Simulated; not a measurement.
**BaZrSe₃ (Pnma): the band gap by level of theory**

All numbers come from an electronic-structure code. The values are computed, non-magnetic, and not measurements.

BaZrSe₃ (Pnma) from a database structure, relaxed with r2SCAN. The symmetry is Pnma (No. 62, orthorhombic); conventional cell a = 9.163 Å, b = 4.055 Å, c = 15.029 Å, 27.92 Å³ an atom. Around Ba lie 9 Se at 3.32–3.93 Å; around Zr lie 6 Se at 2.58–2.78 Å; around Se lie 2 Zr at 2.72 Å and 3 Ba at 3.39–3.46 Å; around Se lie 3 Zr at 2.74–2.78 Å and 2 Ba at 3.40–3.93 Å; around Se lie 1 Zr at 2.58 Å and 4 Ba at 3.32 Å.

```cif
data_structure
_symmetry_space_group_name_H-M 'P 1'
_symmetry_Int_Tables_number 1
_cell_length_a 9.1633
_cell_length_b 4.0550
_cell_length_c 15.0286
_cell_angle_alpha 90.000
_cell_angle_beta 90.000
_cell_angle_gamma 90.000
_cell_volume 558.41
loop_
_atom_site_label
_atom_site_type_symbol
_atom_site_fract_x
_atom_site_fract_y
_atom_site_fract_z
_atom_site_occupancy
Ba1 Ba 0.06397 0.75000 0.67479 1
Ba2 Ba 0.93603 0.25000 0.32521 1
Ba3 Ba 0.56397 0.75000 0.82521 1
Ba4 Ba 0.43603 0.25000 0.17479 1
Zr1 Zr 0.16415 0.25000 0.94103 1
Zr2 Zr 0.83585 0.75000 0.05897 1
Zr3 Zr 0.66415 0.25000 0.55897 1
Zr4 Zr 0.33585 0.75000 0.44103 1
Se1 Se 0.33126 0.75000 0.00610 1
Se2 Se 0.66874 0.25000 0.99390 1
Se3 Se 0.83126 0.75000 0.49390 1
Se4 Se 0.16874 0.25000 0.50610 1
Se5 Se 0.02280 0.25000 0.10496 1
Se6 Se 0.97720 0.75000 0.89504 1
Se7 Se 0.52280 0.25000 0.39504 1
Se8 Se 0.47720 0.75000 0.60496 1
Se9 Se 0.28474 0.25000 0.78623 1
Se10 Se 0.71526 0.75000 0.21377 1
Se11 Se 0.78474 0.25000 0.71377 1
Se12 Se 0.21526 0.75000 0.28623 1
```

Relaxed lattice by functional, symmetry kept:

| functional | k mesh | a (Å) | b (Å) | c (Å) | volume (Å³/atom) |
| --- | --- | --- | --- | --- | --- |
| PBE | 4×6×2 | 9.176 | 4.059 | 15.061 | 28.05 |
| r2SCAN | 4×6×2 | 9.163 | 4.055 | 15.029 | 27.92 |

On this one geometry the levels give:

| level | k mesh | gap (eV) | kind | edges | least direct gap (eV) |
| --- | --- | --- | --- | --- | --- |
| PBE | 4×6×2 | 0.37 | direct | Γ | 0.37 |
| PBE+SOC | 4×6×2 | 0.31 | direct | Γ | 0.31 |
| r2SCAN | 4×6×2 | 0.65 | direct | Γ | 0.65 |
| HSE06 | 2×4×2 | 1.01 | direct | Γ | 1.01 |
| PBE0 | 2×4×2 | 1.66 | direct | Γ | 1.66 |

PBE, PBE+SOC: smearing of 0.02 eV; the others have fixed occupations.
Wave cutoffs: 420 eV, 500 eV (r2SCAN).

HSE06 gives a direct gap of 1.01 eV at Γ. Spin-orbit coupling changes the PBE gap by -0.05 eV, to 0.31 eV.

r2SCAN covers 45 % of the step from PBE to HSE06. For gaps to 0.1 eV, spin-orbit coupling (up to 0.05 eV here) is at the margin. Among these functionals the gap stays direct.

r2SCAN (ground state on 2×6×2): The electronic dielectric tensor ε∞ is 7.2, 9.2 and 7.2 along x, y and z. Born charges, averaged over directions: Ba +2.88, Zr +5.16, Se -2.82 to -2.52 e. The program notes that the ground state's band table doesn't vouch for all the bands that the response reads. The program warns that the response isn't settled on this k mesh.

Only the levels marked +SOC include spin-orbit coupling.

The meshes of the hybrids are coarse, so their gaps aren't converged to the digits shown.

Run times: 8 timed runs behind this (inputs of 20 atoms) took 15 s to 6 min of wall time each (median 26 s), on one NVIDIA H100 GPU, with 2 threads of AMD EPYC 7R13 (Zen 3). For example: PBE band structure, 15 s; r2SCAN single point, 16 s; PBE relaxation, 25 s; r2SCAN relaxation, 27 s; PBE0 single point, 4.8 min; HSE06 single point, 4.9 min. Each time covers all that its run computed. The hosts were shared, and the program was a development build.
